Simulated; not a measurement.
**(Ge,Si) mixing in the structure of Ge**

Method: DFT r2SCAN, scalar-relativistic, plane waves, PAW. Settings: 500 eV cutoff, 10×6×6 k-mesh, Gaussian smearing of 0.10 eV, no spin polarisation.

Starting point, cell and atoms relaxed:

```
CELL_PARAMETERS angstrom
-1.99782 -3.46033 0.00000
0.00000 0.00000 -6.60271
5.99347 -3.46033 0.00000
ATOMIC_POSITIONS crystal
Ge 0.00000 0.93702 0.66667
Ge 0.50000 0.93702 0.16667
Ge 0.00000 0.43702 0.33333
Ge 0.50000 0.43702 0.83333
Ge 0.00000 0.56298 0.66667
Ge 0.50000 0.56298 0.16667
Ge 0.00000 0.06298 0.33333
Ge 0.50000 0.06298 0.83333
```

Si takes some of the 8 Ge sites (atoms counted from 1 in the order above); cell and atoms are relaxed within the symmetry of each ordered start. The mixing energy is per mixed site over the two end members in this structure and cell, which needn't be the stable phases, so a gain doesn't show that the mixture is stable. These are small ordered cells, not random alloys. Gaps are generalised Kohn–Sham gaps, read on the k-mesh where the zone wasn't searched.

**Question.** Give the relaxed cell with Si on sites 7.

**Answer.**
```
CELL_PARAMETERS angstrom
-1.98589 -3.43966 0.00000
-0.00029 0.00017 -6.56459
5.95743 -3.43952 0.00035
ATOMIC_POSITIONS crystal
Ge 0.00000 0.93888 0.66208
Ge 0.50000 0.93942 0.17132
Ge 0.00000 0.43100 0.33310
Ge 0.50000 0.43869 0.83351
Ge 0.00000 0.56335 0.66517
Ge 0.50000 0.56285 0.16812
Si 0.00000 0.06239 0.33309
Ge 0.50000 0.06343 0.83362
```
Mixing energy 4.7 meV/site, space group Pm (6).

Cost: 6 runs of about 26 core-minutes in all, on Intel Xeon 6975P-C (Granite Rapids) (shared hosts).